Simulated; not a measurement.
Debugging a calculation of Al2O3

The input below was meant for crystalline Al2O3, with LDA, plane waves and PAW.

```yaml
crystal:
  lattice:
    - [1.500843248, 0.8665122532, 5.76671378]
    - [-1.500843248, 0.8665122532, 5.76671378]
    - [0.0, -1.7330245065, 5.76671378]
  atoms:
    - { symbol: Al, position: [0.80706128, 0.80706128, 0.80706128] }
    - { symbol: Al, position: [0.30673961, 0.30673961, 0.30673961] }
    - { symbol: O, position: [0.97182741, 0.97182741, 0.97182741] }
    - { symbol: O, position: [0.41787587, 0.41787587, 0.41787587] }
    - { symbol: O, position: [0.19349481, 0.19349481, 0.19349481] }
basis:
  ecutwfc: 420
kpoints:
  mp_grid: { grid: [12, 12, 12] }
hamiltonian:
  xc: lda
scf:
  occupations: { method: gaussian, width: 0.02 }
  max_iter: 3
output:
  forces: true
  stress: true
  eigenvalues: true
```

Command:

```bash
dft run input.yaml --threads 1 --pin off --max-ram 2560MiB --backend cpu --events-out ev --progress --plain --runs-dir out
```

From the log (HF is the Harris–Foulkes energy, dr2 the density residual in eV):

```text
basis.fft_grid_basis auto: the FFT boxes are laid along the combinations [[1, 0, -1], [0, 1, -1], [0, 0, 1]] of the cell's own vectors, 3.002, 3.002 and 6.021 Å long. The dense box has 24×24×45 points. Along the cell's own vectors, as sized, it would have 45×45×45, 3.52 times as many. Of the 6 symmetry operations that the crystal satisfies within crystal.symmetry.tolerance (time reversal apart …
Pseudopotential: Al, paw, valence charge 3, recommended cutoff 420 eV (normal)
Pseudopotential: O, paw, valence charge 6, recommended cutoff 420 eV (normal)
Crystal: 5 atoms, lattice volume = 44.998 Å³
Basis set: ecut = 420 eV, 841 PW (Γ), FFT grids on a1−a3, a2−a3, a3
Bands: 17, of which v1, the nominal top of the filled ones, is band 12 counted from 1 (11 counted from 0)
Symmetry: 6 space group operations
Space group: R3m (ITA 160), of the structure as read, at distance tolerance 3.6e-5 Å
k-points: 189 of 1728 (time reversal used)
PAW frozen core: Al, regenerated for the run's functional, and the local potential with it (the file was generated under x = pbe(κ = 0.804, μ = 0.2195), c = pbe(β = 0.0667))
PAW frozen core: O, regenerated for the run's functional, and the local potential with it (the file was generated under x = pbe(κ = 0.804, μ = 0.2195), c = pbe(β = 0.0667))
Initial density: superposition of atomic densities, corrected by the library's trained network
SCF iter   1: HF=-2699.369084 eV  Δρ=1.53e-2  dr2=9.46e-2
SCF iter   2: HF=-2699.341314 eV  Δρ=2.94e-3  dr2=2.73e-3
SCF iter   3: HF=-2699.340370 eV  Δρ=1.11e-3  dr2=2.88e-4
Error: did not converge after 3 iterations: dr2 = 2.88e-4 (threshold 1.00e-7), under the density mixer `msr1`, which `scf.mixing.algorithm: auto` chose by the deck's other keys (type `scf.mixing.algorithm: msr1` to keep it); raise `scf.max_iter`, which need not help a stalled SCF …
```

Question: What is wrong, and how is it cured?

Answer: The fault is too few SCF iterations allowed. The limit came before the density residual met its threshold. The cure is a higher or no limit.

Mended input, as a difference:

```diff
 scf:
-  max_iter: 3
```

With the mended input the run converges and gives a largest force of 0.019 eV/Å, a gap on the mesh of 4.22 eV.

The mended run took 23 s on 1 thread of Arm Neoverse V1, on a shared host, peak memory 0.41 GiB.

This form isn't the usual stable structure of the compound.